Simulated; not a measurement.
## Pd: the effect of functional

Crystal: Pd.

```xyz
2
Lattice="2.7268 0.0000 0.0000 -1.3634 2.3615 0.0000 0.0000 0.0000 4.5344" Properties=species:S:1:pos:R:3 pbc="T T T"
Pd    0.0000    1.5743    1.1336
Pd    1.3634    0.7872    3.4008
```

This isn't the form of Pd at room conditions, which is fcc.

The cell isn't the ideal one: volume scaled by 0.94.

Alike in all runs:

```yaml
Program: an electronic-structure code
Task: single point
Potentials_or_basis: all-electron LAPW, scalar-relativistic
Cutoff: 272 eV (chosen from the basis error)
Basis_error_allowed: 0.001 eV/atom
k_mesh: 11 × 11 × 6
Occupations: fermi-dirac, width 0.05 eV
Spin: no spin polarisation
```

```csv
functional,pressure (GPa)
LDA,-5.6
PBEsol,0.2
r2SCAN,?
```

Question: What does the run with functional r2SCAN give?

Answer: Pressure 5.4 GPa.

Timing: 3 timed runs behind this (inputs of 2 atoms) took 20 to 24 s of wall time each, on one thread of Intel Xeon at 2.7 GHz. The hosts were shared with other jobs. The program was a development build.
